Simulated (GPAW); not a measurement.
Crystal: C.

```
CELL_PARAMETERS angstrom
2.52210 0.00000 0.00000
-1.26105 2.18420 0.00000
0.00000 0.00000 8.23710
ATOMIC_POSITIONS crystal
C 0.66667 0.33333 0.84375
C 0.33333 0.66667 0.34375
C 0.66667 0.33333 0.65625
C 0.33333 0.66667 0.15625
C 0.00000 0.00000 0.90625
C 0.00000 0.00000 0.40625
C 0.00000 0.00000 0.59375
C 0.00000 0.00000 0.09375
```

This is a hexagonal form of diamond, not graphite.

| Item | Value |
| --- | --- |
| Program | GPAW 26.7.0 |
| Task | relaxation of cell and atoms |
| Functional | PBEsol |
| Dispersion | D4 |
| Potentials or basis | PAW data sets generated in the run's folder for this functional |
| Cutoff | 800 eV |
| Basis | pw |
| k mesh | 7 × 7 × 2 |
| Occupations | fermi-dirac, width 0.05 eV |
| Spin | no spin polarisation |

At the start: pressure -7.7 GPa; volume 5.67 Å³/atom.

**Question.** Where does the relaxation end?

**Answer.** Over 10 steps the energy falls by 4.3 meV/atom and the volume is 5.57 Å³/atom (-1.7 %); space group P6_3/mmc (No. 194, to 0.05 Å).

Step by step:
| step | energy change (eV) | largest force (eV/Å) | pressure (GPa) | volume (Å³) |
| --- | --- | --- | --- | --- |
| 1 | 0.0000 | 0.3304 | -7.67 | 45.38 |
| 2 | -0.0124 | 0.0910 | -7.08 | 45.31 |
| 3 | -0.0194 | 0.1010 | -5.82 | 45.18 |
| 4 | -0.0255 | 0.1866 | -4.10 | 45.01 |
| 5 | -0.0323 | 0.1858 | -1.06 | 44.70 |
| 6 | -0.0341 | 0.0776 | 0.23 | 44.57 |
| 7 | -0.0345 | 0.0086 | 0.26 | 44.57 |
| 8 | -0.0346 | 0.0005 | 0.15 | 44.58 |
| 9 | -0.0346 | 0.0015 | 0.11 | 44.58 |
| 10 | -0.0347 | 0.0024 | 0.01 | 44.59 |

Final structure:
```
C
1.0
     2.49936    0.00000    0.00000
    -1.24968    2.16451    0.00000
     0.00000    0.00000    8.24218
C
8
Direct
  0.66667 0.33333 0.84445
  0.33333 0.66667 0.34445
  0.66667 0.33333 0.65555
  0.33333 0.66667 0.15555
  0.00000 0.00000 0.90704
  0.00000 0.00000 0.40704
  0.00000 0.00000 0.59296
  0.00000 0.00000 0.09296
```

Caveat: the k mesh is coarse; the real-space grid changes only in steps as the cell moves.

The PBEsol+D4 cell relaxation behind this (8 atoms in its input) needed 5.3 min on one thread of Arm Neoverse V1. The host was shared, so the time is rough.
